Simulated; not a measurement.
**SiO2: ¹⁷O NMR of the central transition**

Cell: a COD entry (perhaps calculated rather than measured), ions relaxed with PBE at fixed cell.

Space group I2_12_12_1 (No. 24); a = 4.1154, b = 4.4201, c = 15.5724 Å.

```
site  Wyckoff  site symmetry       x       y       z
 Si1       4c            ..2  0.0000  0.2500  0.3108
 Si3       4c            ..2  0.5000  0.7500  0.0627
  O5       8d              1  0.7397  0.5659  0.1282
  O9       4a            2..  0.8224  0.0000  0.2500
 O11       4b            .2.  0.7500  0.0563  0.5000
```

One atom of each set is listed; the run and its k-mesh use a cell of 12 atoms with edges of 8.35, 8.35, 8.35 Å.

Method: Kohn–Sham DFT, PBE, plane waves and PAW, scalar-relativistic, 420 eV cutoff, Γ-centred 6×6×6 k-points, Fermi–Dirac smearing 0.02 eV.

¹⁷O has I = 5/2 and Q = -25.58 mb (Pyykkö 2018); at 9.4 T its Larmor frequency is ν₀ = 54.3 MHz. Only the quadrupole interaction is simulated: positions count from each site's isotropic chemical shift, and J coupling is left out, as are shift anisotropy and dipolar coupling, which fast spinning averages.

**Question.** What does the ¹⁷O spectrum (fast magic-angle spinning) show for each site?

**Answer.** 

| site | first shell | C_Q (MHz) | η | P_Q (MHz) | δ_QIS (ppm) | breadth (kHz) |
| --- | --- | --- | --- | --- | --- | --- |
| O5 | 2 Si at 1.64–1.65 Å, angle 120° | -5.41 | 0.69 | 5.83 | -69.2 | 8.64 |
| O9 | 2 Si at 1.63 Å, angle 127° | -5.41 | 0.54 | 5.66 | -65.3 | 8.23 |
| O11 | 2 Si at 1.66 Å, angle 118° | -5.73 | 0.83 | 6.36 | -82.3 | 10.1 |

δ_QIS = −(ν_Q²/30ν₀²)[I(I+1) − 3/4](1 + η²/3) × 10⁶ ppm with ν_Q = 3|C_Q|/[2I(2I−1)]; it falls as 1/B₀² in ppm, and the breadth as 1/B₀ in kHz.

At O5 and O9 V_zz runs parallel to the line that joins its two neighbours (within 8°) in each case.

At this cell the principal stresses reach 5 GPa in size with PBE, which can matter for small gradients.

The relaxation (4 steps) took 36 s of wall time (2.3 min of CPU time) and 0.6 GiB at its peak, on 4 threads of Arm Neoverse N1 (aarch64; 36 cores open to the job, memory cap 8.0 GiB, no GPU), a shared host with a load of 0.9 a core.
